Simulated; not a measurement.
## CuPt: the effect of functional

CuPt:

```
Pt Cu
1.0
     1.37132    0.79173    4.27256
    -1.37132    0.79173    4.27256
     0.00000   -1.58346    4.27256
Pt Cu
1 1
Direct
  0.50000 0.50000 0.50000
  0.00000 0.00000 0.00000
```

The cell comes from a database or a generator and needn't be the stable form of this composition.

The cell isn't the ideal one: volume scaled by 1.02.

Alike in all runs:

```yaml
Program: an electronic-structure code
Task: single point
Potentials_or_basis: built-in PAW
k_mesh: 11 × 11 × 11
Occupations: fermi-dirac, width 0.05 eV
Spin: no spin polarisation
```

```tsv
functional	cutoff	pressure (GPa)
LDA	420 eV (not typed: the program's choice for these potentials)	?
PBEsol	420 eV (not typed: the program's choice for these potentials)	-7.8
r2SCAN	500 eV (not typed: the program's choice for these potentials)	-4.4
```

**Question.** What does the run with functional LDA give?

**Answer.** Pressure -13.3 GPa.

Caveats: the PAW data sets come from PBE, with cores solved anew for the run's functional, which leaves a small shift of forces and pressure.

Wall-clock times with 2 atoms in the input: LDA single point, 5.7 s; PBEsol single point, 6.6 s; r2SCAN single point, 17 s. They ran on one thread of Intel Xeon at 2.3 GHz. This isn't a like-for-like benchmark. The hosts were shared, and the program was a development build.
